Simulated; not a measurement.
A plane-wave DFT run (scalar-relativistic PAW potentials unless the input names others): input and command.

```yaml
crystal:
  lattice:
    - [4.2161367374, 0.0, 0.0]
    - [0.0, 4.2161367374, 0.0]
    - [0.0, 0.0, 4.110733319]
  atoms:
    - { symbol: W, position: [0.5, 0.5, 0.0] }
    - { symbol: W, position: [0.0, 0.5, 0.5] }
    - { symbol: W, position: [0.5, 0.0, 0.5] }
    - { symbol: "N", position: [0.5, 0.5, 0.5] }
    - { symbol: "N", position: [0.5, 0.0, 0.0] }
    - { symbol: "N", position: [0.0, 0.5, 0.0] }
    - { symbol: "N", position: [0.0, 0.0, 0.5] }
basis:
  ecutwfc: 420
  ecutrho_ratio: 9
kpoints:
  mp_grid: { grid: [10, 10, 10] }
hamiltonian:
  xc: pbe
  hubbard: { sites: [{ species: W, l: d, u_eff: 1.0 }], double_counting: fll }
scf:
  occupations: { method: gaussian, width: 0.15 }
output:
  forces: true
  eigenvalues: true
  stress: true
```

```bash
dft run input.yaml --threads 2 --pin off --max-ram 5120MiB --backend cpu --events-out ev --progress --plain --runs-dir out
```

Abridged log:
```
W: projections on atomic orbitals take those of the free atom [Kr 4d10 4f14] 5s2 5p6 5d4 6s2, of charge +0.00 (hamiltonian.pseudopotentials.projection_atoms); the dataset's partial waves leave at most 6.5e-5 of an orbital's norm unspanned inside its sphere
N: projections on atomic orbitals take those of the free atom [He] 2s2 2p3, of charge +0.00 (hamiltonian.pseudopotentials.projection_atoms); the dataset's partial waves leave at most 9.3e-9 of an orbital's norm unspanned inside its sphere
Pseudopotentials: kind: paw
Pseudopotential: W, paw, valence charge 14, recommended cutoff 420 eV (normal)
Pseudopotential: N, paw, valence charge 5, recommended cutoff 420 eV (normal)
Functional definition: PBE
Crystal: 7 atoms, lattice volume = 73.072 Å³
Basis set: ecut = 420 eV, 1401 PW (Γ), exchange–correlation on 90×90×90 points (8 copies of the dense FFT grid, shifted against one another)
Bands: 38, of which v1, the nominal top of the filled ones, is band 31 counted from 1 (30 counted from 0)
Symmetry: 16 space group operations
Space group: P4/mmm (ITA 123), of the structure as read, at distance tolerance 4.2e-5 Å
k-points: 126 of 1000
Initial density: superposition of atomic densities (chi_scale 0.1, normalization cell, long waves of neutral atoms under a Hubbard term (reshape's long-wave potential 0.00 eV rms, cloud 2.33 Å wide))
Initial wavefunctions: pseudopotential atomic-orbital guess
Functional: x = pbe(κ = 0.804, μ = 0.21951497), c = pbe(β = 0.06672455)
SCF iter   1: F=—  HF=-32690.641747 eV  |F-HF|=—  |Δ(HF+E_count)|=         —  Δρ=1.35e-1  dr2=1.58e1  ethr=3.10e-3  ⟨swp⟩=5.9  Hψ=19555  notcnv=0
SCF iter   2: F=—  HF=-32687.054111 eV  |F-HF|=—  |Δ(HF+E_count)|=    3.59e0  Δρ=3.93e-2  dr2=5.18e-1  ethr=3.10e-3  ⟨swp⟩=3.6  Hψ=10695  notcnv=0  defer=108
SCF iter   3: F=—  HF=-32687.065162 eV  |F-HF|=—  |Δ(HF+E_count)|=   1.11e-2  Δρ=2.25e-2  dr2=1.75e-1  ethr=8.36e-4  ⟨swp⟩=1.3  Hψ=5784  notcnv=0  defer=99
SCF iter   4: F=—  HF=-32687.074077 eV  |F-HF|=—  |Δ(HF+E_count)|=   8.92e-3  Δρ=4.63e-3  dr2=2.54e-2  ethr=2.82e-4  ⟨swp⟩=2.1  Hψ=7053  notcnv=0  defer=99
SCF iter   5: F=—  HF=-32687.073175 eV  |F-HF|=—  |Δ(HF+E_count)|=   9.03e-4  Δρ=2.21e-3  dr2=7.03e-3  ethr=4.10e-5  ⟨swp⟩=2.0  Hψ=6449  notcnv=0  defer=99
SCF iter   6: F=—  HF=-32687.074722 eV  |F-HF|=—  |Δ(HF+E_count)|=   1.55e-3  Δρ=1.18e-3  dr2=1.78e-3  ethr=1.13e-5  ⟨swp⟩=2.0  Hψ=6832  notcnv=0  defer=99
SCF iter   7: F=—  HF=-32687.075035 eV  |F-HF|=—  |Δ(HF+E_count)|=   3.13e-4  Δρ=4.97e-4  dr2=3.00e-4  ethr=2.87e-6  ⟨swp⟩=2.0  Hψ=6834  notcnv=0  defer=99
SCF iter   8: F=—  HF=-32687.075133 eV  |F-HF|=—  |Δ(HF+E_count)|=   9.78e-5  Δρ=1.40e-4  dr2=1.33e-5  ethr=4.84e-7  ⟨swp⟩=2.0  Hψ=6822  notcnv=0  defer=99
SCF iter   9: F=—  HF=-32687.075141 eV  |F-HF|=—  |Δ(HF+E_count)|=   7.63e-6  Δρ=5.96e-5  dr2=2.87e-6  ethr=2.14e-8  ⟨swp⟩=2.2  Hψ=7049  notcnv=0  defer=100
SCF iter  10: F=—  HF=-32687.075141 eV  |F-HF|=—  |Δ(HF+E_count)|=   1.08e-7  Δρ=1.80e-5  dr2=1.61e-7  ethr=4.62e-9  ⟨swp⟩=2.0  Hψ=6712  notcnv=0  defer=101
SCF iter  11: F=-32687.075141 eV  HF=-32687.075141 eV  |F-HF|=1.07e-8  |Δ(HF+E_count)|=   1.62e-7  Δρ=6.52e-6  dr2=3.20e-8  ethr=1.61e-10  ⟨swp⟩=11.0  Hψ=21369  notcnv=0
SCF 1 converged in 11 iterations: F = -32687.075141 eV  dr2 = 3.20e-8
SCF converged after 11 iterations
Free energy (F): -32687.075141 eV
Harris-Foulkes:  -32687.075141 eV  (|F-HF|=1.07e-8)
Internal energy: -32687.044211 eV  (E = F + TS)
E sigma→0 (E₀):  -32687.059676 eV
Entropy (-TS):   -0.030930 eV (-4.419 meV/atom)
Fermi energy:    19.383296 eV
--- Forces (eV/Å), atoms counted from 1 ---
  atom   1  W      0.00000000     0.00000000     0.00000000
  atom   2  W      0.00000000     0.00000000     0.00000000
  atom   3  W      0.00000000     0.00000000     0.00000000
  atom   4  N      0.00000000     0.00000000     0.00000000
  atom   5  N      0.00000000     0.00000000     0.00000000
  atom   6  N      0.00000000     0.00000000     0.00000000
  atom   7  N      0.00000000     0.00000000     0.00000000
--- Stress (GPa, compression-positive) ---
        4.095767       0.000000       0.000000
        0.000000       4.095767       0.000000
        0.000000       0.000000      21.650506
  P = ⅓ Tr σ = 9.9473 GPa (99.473 kbar)
Occupation matrices written to <dir>
```

Apart from outputs and empty bands, the input differs from a reference run on usual settings in hamiltonian.hubbard: not typed → {"sites": [{"species": "W", "l": "d", "u_eff": 1.0}], "double_counting": "fll"}; basis.ecutrho_ratio: not typed → 9. The reference, at the same geometry (not necessarily relaxed), gave pressure 9.63 GPa, largest force 0.000 eV/Å, no gap on the mesh. This run converged in 11 SCF iterations (reference: 6) with an energy at zero smearing 522 meV/atom above the reference's (the Hamiltonian itself differs), pressure 9.95 GPa, largest force 0.000 eV/Å, no gap on the mesh.

The run took 37 s on 2 threads of Intel(R) Xeon(R) Processor @ 2.50GHz (Skylake/Cascade Lake), on a shared host, peak memory 0.87 GiB.